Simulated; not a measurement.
ErSe:

```
Er Se
1.0
     0.00000    2.83742    2.83742
     2.83742    0.00000    2.83742
     2.83742    2.83742    0.00000
Er Se
1 1
Cartesian
  0.0000 0.0000 0.0000
  2.8374 2.8374 2.8374
```

The cell comes from a database or a generator and needn't be the stable form of this composition.

Alike in all runs: program unnamed; functional PBE; potentials or basis built-in PAW; cutoff 420 eV (not typed: the program's choice for these potentials); k mesh 8 × 8 × 8; occupations fermi-dirac, width 0.05 eV.

The same cell was started in several ways:

| start | free energy over the lowest (meV/atom) | net moment (μB) | site or absolute moments (μB) | gap |
| --- | --- | --- | --- | --- |
| collinear spin, random start of up to 3.01 μB | 0.0 | 2.33 | Er +2.38; Se -0.01 | none (metal or under the smearing width) |
| no spin polarisation | 609.5 | - | - | none (metal or under the smearing width) |
| collinear spin, ferromagnetic start of up to 3 μB | 0.0 | 2.33 | Er +2.38; Se -0.01 | none (metal or under the smearing width) |

Allowing spin polarisation gains 610 meV/atom. A still lower state may exist.

Caveats: without U or exact exchange the f levels are misplaced, which can close gaps and shift moments and volumes; the magnetic or orbital state may not be the lowest (some runs); spin-orbit coupling is left out, which moves the levels of the heavy elements (some runs).

Run times: 3 timed runs behind this (PBE single point; inputs of 2 atoms) needed 1.3 to 33 s of wall time each, on 2 threads of Arm Neoverse V1. Launch command: `dft run input.yaml --threads 2 --pin off --max-ram 5632MiB --backend cpu --events-out ev --progress --plain --runs-dir out`. The hosts were shared with other jobs. The program was a development build.
